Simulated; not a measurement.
**Pressure coefficients of Cs2O**

```cif
data_structure
_symmetry_space_group_name_H-M 'R-3m:H'
_symmetry_Int_Tables_number 166
_cell_length_a 4.2560
_cell_length_b 4.2560
_cell_length_c 18.9900
_cell_angle_alpha 90.000
_cell_angle_beta 90.000
_cell_angle_gamma 120.000
_cell_volume 297.89
loop_
_atom_site_label
_atom_site_type_symbol
_atom_site_symmetry_multiplicity
_atom_site_Wyckoff_symbol
_atom_site_fract_x
_atom_site_fract_y
_atom_site_fract_z
_atom_site_occupancy
Cs1 Cs 6 c 0.00000 0.00000 0.25600 1
O1 O 3 a 0.00000 0.00000 0.00000 1
```

The runs use the primitive cell with vectors (2.128, 1.229, 6.330), (-2.128, 1.229, 6.330), (0.000, -2.457, 6.330) Å, to which the k mesh refers.

Symmetry: R-3m, No. 166, trigonal system. Conventional cell: a = 4.256 Å, b = 4.256 Å, c = 18.990 Å, α = 90.00°, β = 90.00°, γ = 120.00°. Around Cs (site symmetry 3m) lie 3 O at 2.86 Å. Around O (site symmetry -3m) lie 6 Cs at 2.86 Å.

The cell is COD entry 9009127, as deposited and not checked against the literature; nothing was relaxed.

No spin–orbit coupling, which matters for the heavy atoms here.

Theory: DFT, LDA, all-electron LAPW, scalar-relativistic.

The runs use a Γ-centred 8×8×8 k mesh, Fermi–Dirac smearing of 0.03 eV, basis error target 1 meV/atom, no spin polarisation.

The cell is scaled evenly with fractional coordinates held. Semilocal gaps are too small, but their slopes usually carry over better; a slope of a few tenths of an eV per unit of ln V is near zero and can change sign within a few per cent of volume.

```
V/V(cell)  P (GPa)  gap on the k mesh (eV)
   0.9400    -0.81                   1.138
   0.9600    -1.32                   1.070
   0.9800    -1.76                   1.006
   0.9900    -1.96                   0.975
   1.0000    -2.15                   0.945
   1.0100    -2.33                   0.915
   1.0200    -2.49                   0.886
   1.0400    -2.79                   0.831
```

**Question.** From the rows at 0.9900 and 1.0100, what is the bulk modulus at the cell's volume?

**Answer.** B = −ΔP/Δln V = −[(-2.33) − (-1.96)]/0.02000 = 18.5 GPa. This is the modulus at -2.15 GPa, not at zero pressure.

**Question.** What are the gap's volume deformation potential and pressure coefficient?

**Answer.** dEg/dln V = (0.915 − 0.975)/0.02000 = -3.00 eV, and dEg/dP = −(dEg/dln V)/B = 162 meV/GPa: pressure widens the gap.

**Question.** Predict the row at V/V(cell) = 1.0600. How far is a linear estimate of P off?

**Answer.** P = -3.04 GPa, gap 0.778 eV. The linear estimate P(cell) − B ln(V/V(cell)) = -3.23 GPa misses by 0.19 GPa, since the modulus falls on expansion.

Run times: 9 timed runs behind this (inputs of 3 atoms) needed 38 s to 1.7 min of wall time each (median 67 s), on one thread of various Arm Neoverse and Intel Xeon processors. Launch command: `dft run input.yaml --threads 1 --pin off --max-ram 4096MiB --backend cpu --events-out ev --progress --plain --runs-dir out`. The hosts were shared with other jobs. The program was a development build.
